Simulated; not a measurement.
# SrO2: a line through an energy map

One line of a two-coordinate grid on SrO₂ (I4/mmm, No. 139; 3 atoms in the cell): shift of O2 along [0 0 1] is varied, at c/a of the conventional cell at fixed volume = 2.161.

Computed with an electronic-structure code (DFT PBE, scalar-relativistic, plane waves, PAW, unless a step's input says otherwise).

### 1 The starting structure

The structure is tetragonal, space group I4/mmm (No. 139). Conventional cell: a = 3.563 Å, b = 3.563 Å, c = 6.814 Å, α = 90.00°, β = 90.00°, γ = 90.00°. Sr (site symmetry 4/mmm) has 10 O at 2.63 to 2.66 Å as nearest neighbours. Around O (site symmetry 4mm) lie 1 O at 1.50 Å.

Structure file:

```
Sr O
1.0
    -1.78151    1.78151    3.40713
     1.78151   -1.78151    3.40713
     1.78151    1.78151   -3.40713
Sr O
1 2
Direct
  0.00000 0.00000 0.00000
  0.38976 0.38976 0.00000
  0.61024 0.61024 0.00000
```

It is the result of an earlier relaxation at this level (volume 14.42 Å³/atom; gap on the mesh: 2.99 eV).

### 2 What is varied

Atoms count from 1 in the order of the input.

The energy is mapped over a free internal coordinate and the cell.

The axes are (1) shift of O2 along [0 0 1], its symmetry partners moved as symmetry demands (measured in the relaxed cell): 7 values from −0.400 Å; (2) c/a of the conventional cell at fixed volume: 7 values from 1.664 to 2.161.

Nothing else is relaxed (all other coordinates fixed). Energies count from the relaxed crystal. Points are written as (first, second).

### 3 Grid point (−0.400 Å, 2.161)

The input, input.yaml:

```yaml
crystal:
  lattice:
    - [-1.710398844, 1.710398844, 3.6963429417]
    - [1.710398844, -1.710398844, 3.6963429417]
    - [1.710398844, 1.710398844, -3.6963429417]
  atoms:
    - { symbol: Sr, position: [0.0, 0.0, 0.0] }
    - { symbol: O, position: [0.3310628213, 0.3310628213, 0.0] }
    - { symbol: O, position: [0.6689371787, 0.6689371787, 0.0] }
basis:
  ecutwfc: 520.0
kpoints:
  mp_grid: { grid: [10, 10, 10] }
hamiltonian:
  xc: pbe
scf:
  occupations: { method: gaussian, width: 0.05 }
output:
  forces: true
  stress: true
  eigenvalues: true
```

The run is started by

```bash
> dft run input.yaml --threads 1 --pin off --max-ram 2048MiB --backend cpu --events-out ev --progress --plain --runs-dir out
```

Output, cut to the lines that bear on the results:

```text
Warning: RAYON_NUM_THREADS=1 ignored (pool sized by the plan → 1); use --threads N
[...]
Pseudopotentials: kind: paw
Pseudopotential: Sr, paw, valence charge 10, recommended cutoff 420 eV (normal), Sr.paw
Pseudopotential: O, paw, valence charge 6, recommended cutoff 420 eV (normal), O.paw
Functional definition: PBE
[...]
Crystal: 3 atoms, lattice volume = 43.254 Å³
Basis set: ecut = 520 eV, 1153 PW (Γ), exchange–correlation on 72×72×72 points (8 copies of the dense FFT grid, shifted against one another)
Bands: 15, of which v1, the nominal top of the filled ones, is band 11 counted from 1 (10 counted from 0)
Symmetry: 16 space group operations
Space group: I4/mmm (ITA 139), of the structure as read, at distance tolerance 3.5e-5 Å
k-points: 102 of 1000
[...]
SCF iter   1: F=—  HF=-4677.280142 eV  |F-HF|=—  |Δ(HF+E_count)|=         —  Δρ=2.00e-2  dr2=4.20e-2  ethr=1.77e-3  ⟨swp⟩=9.8  Hψ=10701  notcnv=0
[...]
SCF iter   7: F=-4677.272885 eV  HF=-4677.272885 eV  |F-HF|=2.61e-10  |Δ(HF+E_count)|=   2.11e-8  Δρ=6.89e-6  dr2=1.49e-8  ethr=4.55e-10  ⟨swp⟩=5.8  Hψ=7030  notcnv=0
[...]
SCF converged after 7 iterations
Free energy (F): -4677.272885 eV
[...]
E sigma→0 (E₀):  -4677.268323 eV
Entropy (-TS):   -0.009125 eV (-3.042 meV/atom)
Fermi energy:    6.514042 eV
[...]
--- Forces (eV/Å), atoms counted from 1 ---
  atom   1  Sr    -0.00000000    -0.00000000     0.00000000
  atom   2  O      0.00000000    -0.00000000     1.22712471
  atom   3  O      0.00000000    -0.00000000    -1.22712471
[...]
--- Stress (GPa, compression-positive) ---
        3.226168       0.000000      -0.000000
        0.000000       3.226168      -0.000000
       -0.000000      -0.000000      -6.752098
  P = ⅓ Tr σ = -0.0999 GPa (-0.999 kbar)
--- Band table (eV; the first three rows and the last of 102) ---
  k-point 0: bands = ["-25.6873", "-10.0457", "-8.4656", "-7.6282", "-7.3994", "-7.3994", "3.4365", "4.9641", "4.9641", "6.5254", "6.5254", "6.9833", "11.6186", "13.0630", "16.7404"]
[...]
```

It took 5.9 s on 1 thread of Arm Neoverse V1, shared host; peak memory 0.37 GiB.

That is 840 meV/atom from the zero.

### 4 Grid point (−0.133 Å, 2.161)

Edit input.yaml of step 3 so:

```diff
@@ -7,4 +7,4 @@
     - { symbol: Sr, position: [0.0, 0.0, 0.0] }
-    - { symbol: O, position: [0.3310628213, 0.3310628213, 0.0] }
-    - { symbol: O, position: [0.6689371787, 0.6689371787, 0.0] }
+    - { symbol: O, position: [0.3702013467, 0.3702013467, 0.0] }
+    - { symbol: O, position: [0.6297986533, 0.6297986533, 0.0] }
 basis:
```

The run is started by

```bash
> dft run input.yaml --threads 1 --pin off --max-ram 2048MiB --backend cpu --events-out ev --progress --plain --runs-dir out
```

Output, cut to the lines that bear on the results:

```text
Warning: RAYON_NUM_THREADS=1 ignored (pool sized by the plan → 1); use --threads N
[...]
[... 4 set-up lines as earlier in the session ...]
[...]
Crystal: 3 atoms, lattice volume = 43.254 Å³
Basis set: ecut = 520 eV, 1153 PW (Γ), exchange–correlation on 72×72×72 points (8 copies of the dense FFT grid, shifted against one another)
Bands: 15, of which v1, the nominal top of the filled ones, is band 11 counted from 1 (10 counted from 0)
[... 2 set-up lines as earlier in the session ...]
k-points: 102 of 1000
[...]
SCF iter   1: F=—  HF=-4678.772863 eV  |F-HF|=—  |Δ(HF+E_count)|=         —  Δρ=1.06e-2  dr2=1.49e-2  ethr=1.77e-3  ⟨swp⟩=9.5  Hψ=10553  notcnv=0
[...]
SCF iter   6: F=-4678.771004 eV  HF=-4678.771004 eV  |F-HF|=1.49e-9  |Δ(HF+E_count)|=   1.44e-7  Δρ=4.48e-6  dr2=3.92e-9  ethr=4.55e-10  ⟨swp⟩=6.7  Hψ=7520  notcnv=0
[...]
SCF converged after 6 iterations
Free energy (F): -4678.771004 eV
[...]
E sigma→0 (E₀):  -4678.771004 eV
Fermi energy:    7.030370 eV
[...]
--- Forces (eV/Å), atoms counted from 1 ---
  atom   1  Sr    -0.00000000     0.00000000     0.00000000
  atom   2  O      0.00000000    -0.00000000     3.35514439
  atom   3  O      0.00000000    -0.00000000    -3.35514439
[...]
--- Stress (GPa, compression-positive) ---
        6.543810       0.000000       0.000000
        0.000000       6.543810       0.000000
        0.000000       0.000000     -19.485135
  P = ⅓ Tr σ = -2.1325 GPa (-21.325 kbar)
--- Band table (eV; the first three rows and the last of 102) ---
  k-point 0: bands = ["-25.5060", "-10.7585", "-8.3877", "-7.2169", "-7.2169", "-7.1543", "2.2595", "5.6671", "5.6671", "5.7609", "5.7609", "8.4071", "11.6927", "13.3579", "15.7827"]
[...]
```

Wall time 5.2 s (1 thread of Arm Neoverse V1, shared host); peak memory 0.37 GiB.

That is 340 meV/atom from the zero.

### 5 Grid point (0.000 Å, 2.161)

Edit input.yaml of step 4 so:

```diff
@@ -7,4 +7,4 @@
     - { symbol: Sr, position: [0.0, 0.0, 0.0] }
-    - { symbol: O, position: [0.3702013467, 0.3702013467, 0.0] }
-    - { symbol: O, position: [0.6297986533, 0.6297986533, 0.0] }
+    - { symbol: O, position: [0.3897632719, 0.3897632719, 0.0] }
+    - { symbol: O, position: [0.6102367281, 0.6102367281, 0.0] }
 basis:
```

The run is started by

```bash
> dft run input.yaml --threads 1 --pin off --max-ram 2048MiB --backend cpu --events-out ev --progress --plain --runs-dir out
```

Output, cut to the lines that bear on the results:

```text
Warning: RAYON_NUM_THREADS=1 ignored (pool sized by the plan → 1); use --threads N
[...]
[... 4 set-up lines as earlier in the session ...]
[...]
Crystal: 3 atoms, lattice volume = 43.254 Å³
Basis set: ecut = 520 eV, 1153 PW (Γ), exchange–correlation on 72×72×72 points (8 copies of the dense FFT grid, shifted against one another)
Bands: 15, of which v1, the nominal top of the filled ones, is band 11 counted from 1 (10 counted from 0)
[... 2 set-up lines as earlier in the session ...]
k-points: 102 of 1000
[...]
SCF iter   1: F=—  HF=-4679.579254 eV  |F-HF|=—  |Δ(HF+E_count)|=         —  Δρ=4.51e-3  dr2=4.95e-3  ethr=1.77e-3  ⟨swp⟩=7.2  Hψ=10662  notcnv=0
[...]
SCF iter   6: F=-4679.580799 eV  HF=-4679.580799 eV  |F-HF|=2.35e-9  |Δ(HF+E_count)|=   9.98e-8  Δρ=4.11e-6  dr2=4.49e-9  ethr=4.55e-10  ⟨swp⟩=6.9  Hψ=7892  notcnv=0
[...]
SCF converged after 6 iterations
Free energy (F): -4679.580799 eV
[...]
E sigma→0 (E₀):  -4679.580799 eV
Fermi energy:    8.329296 eV
[...]
--- Forces (eV/Å), atoms counted from 1 ---
  atom   1  Sr     0.00000000     0.00000000     0.00000000
  atom   2  O      0.00000000     0.00000000     1.74722108
  atom   3  O      0.00000000     0.00000000    -1.74722108
[...]
--- Stress (GPa, compression-positive) ---
        7.826702       0.000000       0.000000
        0.000000       7.826702       0.000000
        0.000000      -0.000000     -10.871583
  P = ⅓ Tr σ = 1.5939 GPa (15.939 kbar)
--- Band table (eV; the first three rows and the last of 102) ---
  k-point 0: bands = ["-25.4293", "-11.9956", "-7.9599", "-7.1817", "-7.1817", "-6.5651", "1.8030", "4.9684", "4.9684", "6.4654", "6.4654", "10.8302", "11.6357", "13.2850", "15.0373"]
[...]
```

It took 5 s on 1 thread of Arm Neoverse V1, shared host; peak memory 0.37 GiB.

On the map this point reads 70 meV/atom.

### 6 A further run, with the input changed

Edit input.yaml of step 5 so:

```diff
@@ -17,5 +17,7 @@
   occupations: { method: gaussian, width: 0.05 }
+  mixing: { algorithm: anderson, beta: 0.001, ndim: 1 }
+  max_iter: 60
 output:
   forces: true
+  eigenvalues: true
   stress: true
-  eigenvalues: true
```

The run is started by

```bash
> dft run input.yaml --threads 1 --pin off --max-ram 2048MiB --backend cpu --events-out ev --progress --plain --runs-dir out
```

Output, cut to the lines that bear on the results:

```text
Warning: RAYON_NUM_THREADS=1 ignored (pool sized by the plan → 1); use --threads N
[...]
[... 4 set-up lines as earlier in the session ...]
[...]
Crystal: 3 atoms, lattice volume = 43.254 Å³
Basis set: ecut = 520 eV, 1153 PW (Γ), exchange–correlation on 72×72×72 points (8 copies of the dense FFT grid, shifted against one another)
Bands: 15, of which v1, the nominal top of the filled ones, is band 11 counted from 1 (10 counted from 0)
[... 2 set-up lines as earlier in the session ...]
k-points: 102 of 1000
[...]
SCF iter   1: F=—  HF=-4679.579254 eV  |F-HF|=—  |Δ(HF+E_count)|=         —  Δρ=4.51e-3  dr2=4.95e-3  ethr=1.77e-3  ⟨swp⟩=7.2  Hψ=10662  notcnv=0
[...]
SCF iter  36: F=-4679.580799 eV  HF=-4679.580799 eV  |F-HF|=2.34e-9  |Δ(HF+E_count)|=  5.46e-12  Δρ=3.49e-6  dr2=2.99e-9  ethr=1.36e-11  ⟨swp⟩=2.0  Hψ=6435  notcnv=0
[...]
SCF converged after 36 iterations
Free energy (F): -4679.580799 eV
[...]
E sigma→0 (E₀):  -4679.580799 eV
Fermi energy:    8.329300 eV
[...]
--- Forces (eV/Å), atoms counted from 1 ---
  atom   1  Sr     0.00000000     0.00000000     0.00000000
  atom   2  O      0.00000000     0.00000000     1.74723647
  atom   3  O      0.00000000     0.00000000    -1.74723647
[...]
--- Stress (GPa, compression-positive) ---
        7.826842       0.000000      -0.000000
        0.000000       7.826842      -0.000000
        0.000000       0.000000     -10.871950
  P = ⅓ Tr σ = 1.5939 GPa (15.939 kbar)
--- Band table (eV; the first three rows and the last of 102) ---
  k-point 0: bands = ["-25.4293", "-11.9956", "-7.9599", "-7.1817", "-7.1817", "-6.5651", "1.8030", "4.9684", "4.9684", "6.4654", "6.4654", "10.8302", "11.6357", "13.2850", "15.0373"]
[...]
```

Run time: 28 s. Hardware: 1 thread of Arm Neoverse V1, shared host; peak memory 0.46 GiB.

### 7 Can this result be trusted?

The program finished normally. Convergence says nothing about whether the input makes sense.

The suspect setting: scf.mixing.algorithm is anderson; scf.mixing.beta is 0.001; scf.mixing.ndim is 1. The danger in general: mixing too weak. The residual crept for many cycles and then fell at once, which so weak a step can't do by itself: the program changed its mixing. Several mixing settings were changed at once, so this run can't tell how much each is to blame.

The way back: delete scf.mixing.algorithm, scf.mixing.beta and scf.mixing.ndim (the default then holds).

| run | ending | energy change | pressure (GPa) | gap (eV) | force (eV/Å) | cycles | time |
| --- | --- | --- | --- | --- | --- | --- | --- |
| step 5 | converged | 0 | 1.6 | 2.19 | 1.75 | 6 | 5 s |
| altered | converged | 0.0 meV/atom | 1.6 | 2.19 | 1.75 | 36 | 28 s |

Same state: the changed mixing leaves the energy within 0.5 meV/atom. Cost: 36 SCF cycles against 6, 28 s against 5 s.

### 8 Grid point (0.133 Å, 2.161)

Edit input.yaml of step 5 so:

```diff
@@ -7,4 +7,4 @@
     - { symbol: Sr, position: [0.0, 0.0, 0.0] }
-    - { symbol: O, position: [0.3897632719, 0.3897632719, 0.0] }
-    - { symbol: O, position: [0.6102367281, 0.6102367281, 0.0] }
+    - { symbol: O, position: [0.4093251971, 0.4093251971, 0.0] }
+    - { symbol: O, position: [0.5906748029, 0.5906748029, 0.0] }
 basis:
```

The run is started by

```bash
> dft run input.yaml --threads 1 --pin off --max-ram 2048MiB --backend cpu --events-out ev --progress --plain --runs-dir out
```

Output, cut to the lines that bear on the results:

```text
Warning: RAYON_NUM_THREADS=1 ignored (pool sized by the plan → 1); use --threads N
[...]
[... 4 set-up lines as earlier in the session ...]
[...]
Crystal: 3 atoms, lattice volume = 43.254 Å³
Basis set: ecut = 520 eV, 1153 PW (Γ), exchange–correlation on 72×72×72 points (8 copies of the dense FFT grid, shifted against one another)
Bands: 15, of which v1, the nominal top of the filled ones, is band 11 counted from 1 (10 counted from 0)
[... 2 set-up lines as earlier in the session ...]
k-points: 102 of 1000
[...]
SCF iter   1: F=—  HF=-4679.225618 eV  |F-HF|=—  |Δ(HF+E_count)|=         —  Δρ=3.12e-3  dr2=1.84e-3  ethr=1.77e-3  ⟨swp⟩=6.8  Hψ=10826  notcnv=0
[...]
SCF iter   7: F=-4679.229015 eV  HF=-4679.229015 eV  |F-HF|=1.11e-8  |Δ(HF+E_count)|=   3.67e-8  Δρ=6.16e-6  dr2=1.54e-8  ethr=4.55e-10  ⟨swp⟩=6.4  Hψ=7679  notcnv=0
[...]
SCF converged after 7 iterations
Free energy (F): -4679.229015 eV
[...]
E sigma→0 (E₀):  -4679.229015 eV
Fermi energy:    9.647986 eV
[...]
--- Forces (eV/Å), atoms counted from 1 ---
  atom   1  Sr    -0.00000000     0.00000000     0.00000000
  atom   2  O      0.00000000    -0.00000000    -5.98420152
  atom   3  O      0.00000000    -0.00000000     5.98420152
[...]
--- Stress (GPa, compression-positive) ---
        8.672775       0.000000       0.000000
        0.000000       8.672775       0.000000
       -0.000000       0.000000      26.426342
  P = ⅓ Tr σ = 14.5906 GPa (145.906 kbar)
--- Band table (eV; the first three rows and the last of 102) ---
  k-point 0: bands = ["-25.4612", "-15.0270", "-7.6344", "-7.2834", "-7.2834", "-5.3031", "1.2707", "3.5804", "3.5804", "7.6283", "7.6283", "11.4621", "13.0803", "14.2634", "15.8796"]
[...]
```

Run time: 5.4 s. Hardware: 1 thread of Arm Neoverse V1, shared host; peak memory 0.37 GiB.

On the map this point reads 188 meV/atom.

### 9 Grid point (0.267 Å, 2.161)

Edit input.yaml of step 8 so:

```diff
@@ -7,4 +7,4 @@
     - { symbol: Sr, position: [0.0, 0.0, 0.0] }
-    - { symbol: O, position: [0.4093251971, 0.4093251971, 0.0] }
-    - { symbol: O, position: [0.5906748029, 0.5906748029, 0.0] }
+    - { symbol: O, position: [0.4289017974, 0.4289017974, 0.0] }
+    - { symbol: O, position: [0.5710982026, 0.5710982026, 0.0] }
 basis:
```

The run is started by

```bash
> dft run input.yaml --threads 1 --pin off --max-ram 2048MiB --backend cpu --events-out ev --progress --plain --runs-dir out
```

Output, cut to the lines that bear on the results:

```text
Warning: RAYON_NUM_THREADS=1 ignored (pool sized by the plan → 1); use --threads N
[...]
[... 4 set-up lines as earlier in the session ...]
[...]
Crystal: 3 atoms, lattice volume = 43.254 Å³
Basis set: ecut = 520 eV, 1153 PW (Γ), exchange–correlation on 72×72×72 points (8 copies of the dense FFT grid, shifted against one another)
Bands: 15, of which v1, the nominal top of the filled ones, is band 11 counted from 1 (10 counted from 0)
[... 2 set-up lines as earlier in the session ...]
k-points: 102 of 1000
[...]
SCF iter   1: F=—  HF=-4673.891515 eV  |F-HF|=—  |Δ(HF+E_count)|=         —  Δρ=1.31e-2  dr2=1.03e-1  ethr=1.77e-3  ⟨swp⟩=7.1  Hψ=11113  notcnv=0
[...]
SCF iter   7: F=-4673.882932 eV  HF=-4673.882932 eV  |F-HF|=7.19e-9  |Δ(HF+E_count)|=   7.36e-7  Δρ=6.73e-6  dr2=9.25e-9  ethr=4.55e-10  ⟨swp⟩=5.6  Hψ=9596  notcnv=0
[...]
SCF converged after 7 iterations
Free energy (F): -4673.882932 eV
[...]
E sigma→0 (E₀):  -4673.882932 eV
Fermi energy:    10.451466 eV
[...]
--- Forces (eV/Å), atoms counted from 1 ---
  atom   1  Sr    -0.00000000     0.00000000     0.00000000
  atom   2  O     -0.00000000     0.00000000   -39.10484087
  atom   3  O      0.00000000    -0.00000000    39.10484087
[...]
--- Stress (GPa, compression-positive) ---
       10.997765      -0.000000      -0.000000
       -0.000000      10.997765      -0.000000
       -0.000000      -0.000000     147.860633
  P = ⅓ Tr σ = 56.6187 GPa (566.187 kbar)
--- Band table (eV; the first three rows and the last of 102) ---
  k-point 0: bands = ["-25.6278", "-21.5737", "-7.5423", "-7.5423", "-7.4669", "-3.7001", "0.2971", "0.3876", "0.3876", "9.3543", "9.3543", "11.1524", "12.3054", "13.9976", "15.9984"]
[...]
```

Wall time 6 s (1 thread of Arm Neoverse V1, shared host); peak memory 0.37 GiB.

That is 1970 meV/atom from the zero.

### 10 What came out

| shift of O2 along [0 0 1], its symmetry partners moved as symmetry demands (measured in the relaxed cell) (Å) | step | energy (meV/atom) | slope (meV/atom per Å) | pressure (GPa) | band gap on the k-mesh (eV) | largest force on an atom (eV/Å) |
| --- | --- | --- | --- | --- | --- | --- |
| −0.400 | 3 | 840 | −888 | −0.1 | 0.00 | 1.2 |
| −0.267 | – | 652 | −1976 | −1.6 | 0.00 | 2.7 |
| −0.133 | 4 | 340 | −2427 | −2.1 | 0.56 | 3.4 |
| 0.000 | 5 | 70 | −1264 | 1.6 | 2.19 | 1.7 |
| 0.133 | 8 | 188 | 4328 | 14.6 | 2.62 | 6.0 |
| 0.267 | 9 | 1970 | 28283 | 56.6 | 0.47 | 39.1 |

Energies count from the relaxed crystal. Rows without a step come from runs not printed here or follow by symmetry. Slopes come from the forces and the stress, not from differences of energies.

| run | outcome |
| --- | --- |
| step 6, run with mixing.algorithm anderson, mixing.beta 0.001, mixing.ndim 1 (against step 5) | converged, 36 SCF cycles |

What this shows: Along the line the energy is lowest at 0.000 Å, 70 meV/atom from the zero. Energies and slopes round the minimum, fitted together, put the minimum at 0.0513 Å, with a curvature of about 33000 meV/atom per Å². The highest point, at 0.267 Å, lies 1899 meV/atom above the lowest. The gap on the mesh closes on part of the line. This is one cut through a surface in two coordinates; the map's lowest point lies off it. The gap on the mesh closes on part of the grid. With holes in the anion's p shell and no spin polarisation, a magnetic state may well lie lower, so these values are doubtful. Where forces pass 15 eV/Å atoms stand far too close, the PAW spheres overlap strongly and those numbers are rough.
